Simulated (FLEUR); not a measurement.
## NiPt under changes of volume

One of the cells (13.423 Å³/atom); the others are scaled copies at fixed shape and fractional positions:

```
Pt Ni
1.0
     1.35360    0.78150    4.22965
    -1.35360    0.78150    4.22965
     0.00000   -1.56300    4.22965
Pt Ni
1 1
Direct
  0.50000 0.50000 0.50000
  0.00000 0.00000 0.00000
```

The cell comes from a database or a generator and needn't be the stable form of this composition.

* Program: FLEUR MaX-R8.1 (later development tree)
* Functional: LDA
* Potentials or basis: all-electron
* Basis: FLAPW
* Kmax: 5.03 1/bohr
* k mesh: 11 × 11 × 11
* Occupations: fermi-dirac, width 0.05 eV
* Spin: collinear spin, ferromagnetic start
* Starting moments: [0.0, 1.0] μB

```tsv
volume (Å³/atom)	energy over the lowest point (meV/atom)	moment (μB per cell)
12.617	0.00	0.95
12.886	2.31	0.97
13.423	32.42	1.00
13.960	?	?
14.228	127.01	1.03
```

Problem. What does the run at 13.960 Å³/atom give?

Solution. Energy over the lowest point 89.98 meV/atom; moment 1.02 μB per cell.

Worked out: A Birch-Murnaghan fit of order 2 (a polynomial in V^(-2/3)) to the other rows has its minimum at 12.67 Å³/atom with B0 = V·E''(V) = 260 GPa at fixed shape and positions, which overstates the stiffness. It gives 89.73 meV/atom at 13.960 Å³/atom, against the run's 89.98. A straight line through the other rows of the moment, of slope 0.0488 μB per Å³/atom, gives 1.02 μB, against the run's 1.02.

Energies are extrapolated to zero smearing.

Timing: 5 timed runs behind this (LDA equation of state; inputs of 2 atoms) took 9.1 to 11 min of wall time each (median 10 min), on one thread of Arm Neoverse V1. Launch command: `inpgen -f crystal.txt -profile fastHighL; fleur_MPI`. The hosts were shared with other jobs.
